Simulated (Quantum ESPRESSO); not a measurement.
# TiO (P1) in Quantum ESPRESSO: reference runs

Aim: a first look at TiO with PBE, on the cell as given.

Everything below comes from runs of Quantum ESPRESSO 7.5. Logs are shortened: lines on timing, memory, paths and dates and some standing lists are left out, and cuts for length are marked.

## 1. The crystal as given

The typed cell holds 2 atoms: a = 3.031 Å, b = 3.031 Å, c = 3.238 Å, α = 90.00°, β = 90.00°, γ = 120.00°.

## 2. Single point, PBE

Contents of pw.in:

```
&CONTROL
  calculation = 'scf'
  prefix = 'pwscf'
  outdir = './tmp'
  pseudo_dir = './pseudo'
  tprnfor = .true.
  tstress = .true.
  disk_io = 'nowf'
/
&SYSTEM
  ibrav = 0
  nat = 2
  ntyp = 2
  ecutwfc = 55
  ecutrho = 440
  nbnd = 15
  occupations = 'smearing'
  smearing = 'fd'
  degauss = 0.00367493
/
&ELECTRONS
  conv_thr = 4d-10
  electron_maxstep = 120
  mixing_beta = 0.5
/
ATOMIC_SPECIES
Ti    47.8670 ti_pbe_v1.4.uspp.F.UPF
O     15.9990 O.pbe-n-kjpaw_psl.0.1.UPF
CELL_PARAMETERS angstrom
   3.0309987000    0.0000000000    0.0000000000
  -1.5154993500    2.6249218700    0.0000000000
   0.0000000000    0.0000000000    3.2377000000
ATOMIC_POSITIONS crystal
Ti     0.6377449100    0.2888852500    0.0680023400
O      0.0289217500    0.0444480800    0.4319976600
K_POINTS automatic
10 10 8 0 0 0
```

Potentials or basis: SSSP 1.3 efficiency PBE.

Run with:

```console
$ OMP_NUM_THREADS=1 pw.x -in pw.in > pw.out
```

pw.out:

```text
This program is part of the open-source Quantum ESPRESSO suite
     for quantum simulation of materials; please cite
         "P. Giannozzi et al., J. Phys.:Condens. Matter 21 395502 (2009);
         "P. Giannozzi et al., J. Phys.:Condens. Matter 29 465901 (2017);
         "P. Giannozzi et al., J. Chem. Phys. 152 154105 (2020);
     in publications or presentations arising from this work. More details at

     file O.pbe-n-kjpaw_psl.0.1.UPF: wavefunction(s)  2P renormalized

     G-vector sticks info
     --------------------
     sticks:   dense  smooth     PW     G-vecs:    dense   smooth      PW
     Sum        1003     499    151                27047     9587    1631

     Using Slab Decomposition

     bravais-lattice index     =            0
     lattice parameter (alat)  =       5.7278  a.u.
     unit-cell volume          =     173.8342 (a.u.)^3
     number of atoms/cell      =            2
     number of atomic types    =            2
     number of electrons       =        18.00
     number of Kohn-Sham states=           15
     kinetic-energy cutoff     =      55.0000  Ry
     charge density cutoff     =     440.0000  Ry
     scf convergence threshold =      4.0E-10
     mixing beta               =       0.5000
     number of iterations used =            8  plain     mixing
     Exchange-correlation= SLA  PW   PBX  PBC
                           (   1   4   3   4   0   0   0)

     celldm(1)=   5.727757  celldm(2)=   0.000000  celldm(3)=   0.000000
     celldm(4)=   0.000000  celldm(5)=   0.000000  celldm(6)=   0.000000

     crystal axes: (cart. coord. in units of alat)
               a(1) = (   1.000000   0.000000   0.000000 )
               a(2) = (  -0.500000   0.866025   0.000000 )
               a(3) = (   0.000000   0.000000   1.068196 )

     reciprocal axes: (cart. coord. in units 2 pi/alat)
               b(1) = (  1.000000  0.577350 -0.000000 )
               b(2) = (  0.000000  1.154701  0.000000 )
               b(3) = (  0.000000 -0.000000  0.936158 )

     PseudoPot. # 1 for Ti read from file:
     ti_pbe_v1.4.uspp.F.UPF
     Pseudo is Ultrasoft + core correction, Zval = 12.0
     Generated by new atomic code, or converted to UPF format
     Using radial grid of  851 points,  6 beta functions with:
                l(1) =   0
                l(2) =   0
                l(3) =   1
                l(4) =   1
                l(5) =   2
                l(6) =   2
     Q(r) pseudized with  6 coefficients,  rinner =    1.000   1.000   1.000
                                                       1.000   1.000

     PseudoPot. # 2 for O  read from file:
     O.pbe-n-kjpaw_psl.0.1.UPF
     Pseudo is Projector augmented-wave + core cor, Zval =  6.0
     Generated using "atomic" code by A. Dal Corso  v.5.0.99 svn rev. 10869
     Shape of augmentation charge: BESSEL
     Using radial grid of 1095 points,  4 beta functions with:
                l(1) =   0
                l(2) =   0
                l(3) =   1
                l(4) =   1
     Q(r) pseudized with 0 coefficients

     atomic species   valence    mass     pseudopotential
     Ti               12.00    47.86700     Ti( 1.00)
     O                 6.00    15.99900     O ( 1.00)

     No symmetry found

   Cartesian axes

     site n.     atom                  positions (alat units)
         1        Ti     tau(   1) = (   0.4933023   0.2501820   0.0726398  )
         2        O      tau(   2) = (   0.0066977   0.0384932   0.4614581  )

     number of k points=   404  Fermi-Dirac smearing, width (Ry)=  0.0037

     Number of k-points >= 100: set verbosity='high' to print them.

     Dense  grid:    27047 G-vectors     FFT dimensions: (  40,  40,  45)

     Smooth grid:     9587 G-vectors     FFT dimensions: (  27,  27,  30)

     Check: negative core charge=   -0.000004

     Initial potential from superposition of free atoms

     starting charge      17.0000, renormalised to      18.0000

     negative rho (up, down):  1.403E-03 0.000E+00
     Starting wfcs are   14 randomized atomic wfcs +    1 random wfcs

     Self-consistent Calculation

     iteration #  1     ecut=    55.00 Ry     beta= 0.50
     Davidson diagonalization with overlap
     ethr =  1.00E-02,  avg # of iterations =  4.2

     negative rho (up, down):  1.384E-03 0.000E+00

     total energy              =    -160.98404937 Ry
     estimated scf accuracy    <       0.22144892 Ry

     iteration #  2     ecut=    55.00 Ry     beta= 0.50
     Davidson diagonalization with overlap
     ethr =  1.23E-03,  avg # of iterations =  2.1

     negative rho (up, down):  1.052E-03 0.000E+00

     total energy              =    -161.00797711 Ry
     estimated scf accuracy    <       0.15628625 Ry

     iteration #  3     ecut=    55.00 Ry     beta= 0.50
     Davidson diagonalization with overlap
     ethr =  8.68E-04,  avg # of iterations =  1.7

     negative rho (up, down):  9.157E-04 0.000E+00

     total energy              =    -161.04493386 Ry
     estimated scf accuracy    <       0.02795501 Ry

     iteration #  4     ecut=    55.00 Ry     beta= 0.50
     Davidson diagonalization with overlap
     ethr =  1.55E-04,  avg # of iterations =  1.0

     negative rho (up, down):  7.708E-04 0.000E+00

     total energy              =    -161.04879644 Ry
     estimated scf accuracy    <       0.00089373 Ry

     iteration #  5     ecut=    55.00 Ry     beta= 0.50
     Davidson diagonalization with overlap
     ethr =  4.97E-06,  avg # of iterations =  2.9

     negative rho (up, down):  7.409E-04 0.000E+00

     total energy              =    -161.04891231 Ry
     estimated scf accuracy    <       0.00019714 Ry

     iteration #  6     ecut=    55.00 Ry     beta= 0.50
     Davidson diagonalization with overlap
     ethr =  1.10E-06,  avg # of iterations =  1.5

     negative rho (up, down):  7.373E-04 0.000E+00

     total energy              =    -161.04895165 Ry
     estimated scf accuracy    <       0.00001496 Ry

     iteration #  7     ecut=    55.00 Ry     beta= 0.50
     Davidson diagonalization with overlap
     ethr =  8.31E-08,  avg # of iterations =  2.0

     negative rho (up, down):  7.373E-04 0.000E+00

     total energy              =    -161.04895491 Ry
     estimated scf accuracy    <       0.00000064 Ry

     iteration #  8     ecut=    55.00 Ry     beta= 0.50
     Davidson diagonalization with overlap
     ethr =  3.57E-09,  avg # of iterations =  1.2

     negative rho (up, down):  7.375E-04 0.000E+00

     total energy              =    -161.04895501 Ry
     estimated scf accuracy    <          4.3E-09 Ry

     iteration #  9     ecut=    55.00 Ry     beta= 0.50
     Davidson diagonalization with overlap
     ethr =  2.40E-11,  avg # of iterations =  2.7

     negative rho (up, down):  7.376E-04 0.000E+00

     total energy              =    -161.04895501 Ry
     estimated scf accuracy    <          8.0E-09 Ry

     iteration # 10     ecut=    55.00 Ry     beta= 0.50
     Davidson diagonalization with overlap
     ethr =  2.40E-11,  avg # of iterations =  2.0

     negative rho (up, down):  7.376E-04 0.000E+00

     End of self-consistent calculation

     Number of k-points >= 100: set verbosity='high' to print the bands.

     the Fermi energy is    12.0006 ev

!    total energy              =    -161.04895502 Ry
     estimated scf accuracy    <          4.1E-11 Ry
     smearing contrib. (-TS)   =      -0.00033887 Ry
     internal energy E=F+TS    =    -161.04861615 Ry

     The total energy is F=E-TS. E is the sum of the following terms:
     one-electron contribution =     -50.87232639 Ry
     hartree contribution      =      33.32302877 Ry
     xc contribution           =     -25.41358570 Ry
     ewald contribution        =    -108.56507586 Ry
     one-center paw contrib.   =      -9.52065697 Ry

     convergence has been achieved in  10 iterations

     negative rho (up, down):  7.376E-04 0.000E+00

     Forces acting on atoms (cartesian axes, Ry/au):

     atom    1 type  1   force =     0.00871682    0.02400847   -0.04494406
     atom    2 type  2   force =    -0.00871682   -0.02400847    0.04494406

     Total force =     0.073108     Total SCF correction =     0.000008

     Computing stress (Cartesian axis) and pressure

     negative rho (up, down):  7.376E-04 0.000E+00
          total   stress  (Ry/bohr**3)                   (kbar)     P=     -190.75
  -0.00135626   0.00002181  -0.00013564         -199.51        3.21      -19.95
   0.00002181  -0.00098419  -0.00036409            3.21     -144.78      -53.56
  -0.00013564  -0.00036409  -0.00154958          -19.95      -53.56     -227.95

=------------------------------------------------------------------------------=
   JOB DONE.
=------------------------------------------------------------------------------=
```

It took 1.8 min on 1 thread of Intel Xeon Platinum 8259CL at 2.50GHz (Skylake/Cascade Lake), shared host; peak memory 0.24 GiB.

What came out:

| Property | Result |
| --- | --- |
| Free energy | -2191.1827 eV |
| Pressure | -19.1 GPa |
| Largest force | 1.329 eV/Å |
| Band gap on the k mesh | none (metal or under the smearing width) |

Forces in eV/Å, atoms in the order of the input:
```
Ti   0.224  0.617 -1.156
O   -0.224 -0.617  1.156
```

Caveat: so large a pressure means that the cell lies far from this level's equilibrium, or that cutoff or potentials fall short; semilocal functionals often make such compounds metallic where correlation or magnetic order opens a gap, which also shifts bond lengths; forces of over 1 eV/Å show positions far from the minimum, so gaps and moduli don't describe the material at rest.
